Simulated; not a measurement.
Crystal: CaMn2P2.

```
CELL_PARAMETERS angstrom
3.79455 0.00000 0.00000
-1.89728 3.28618 0.00000
0.00000 0.00000 6.78174
ATOMIC_POSITIONS crystal
Mn 0.66667 0.33333 0.38335
Mn 0.33333 0.66667 0.61665
Ca 0.00000 0.00000 0.00000
P 0.33333 0.66667 0.28199
P 0.66667 0.33333 0.71801
```

The cell is a database's computed one.

Base run:

| Item | Value |
| --- | --- |
| Program | unnamed code |
| Functional | PBEsol |
| Potentials or basis | built-in PAW |
| Cutoff | 420 eV (not typed: the program's choice for these potentials) |
| k mesh | 6 × 6 × 3 |
| Occupations | fermi-dirac, width 0.05 eV |
| Spin | no spin polarisation |

Its results: band gap on the k mesh none (metal or under the smearing width); pressure -9.6 GPa; largest force 1.192 eV/Å.

Task: After a change of settings the same cell gave: band gap on the k mesh none (metal or under the smearing width); pressure -5.1 GPa; net moment 3.74 μB per cell; site moments Mn +1.80; Ca -0.01; P -0.08 μB; largest force 0.321 eV/Å. Which change was it?
A. spin from no spin polarisation to collinear spin, ferromagnetic start
B. spin from no spin polarisation to collinear spin, random start
C. spin from no spin polarisation to collinear spin, ferrimagnetic start
D. spin from no spin polarisation to collinear spin, antiferromagnetic start

Result: A.

Caveats: the PAW data sets come from PBE, with cores solved anew for the run's functional, which leaves a small shift of forces and pressure; forces of over 1 eV/Å show positions far from the minimum, so gaps and moduli don't describe the material at rest (some runs).

Runs at the PBE level aren't shown here.

Cost: 5 timed runs behind this (PBEsol single point; inputs of 5 atoms) took 1.5 to 9.8 s of wall time each (median 7.7 s), on 2 threads of Arm Neoverse V2. Launch command: `dft run input.yaml --threads 2 --pin off --max-ram 5632MiB --backend cpu --events-out ev --progress --plain --runs-dir out`. The hosts were shared with other jobs. The program was a development build.
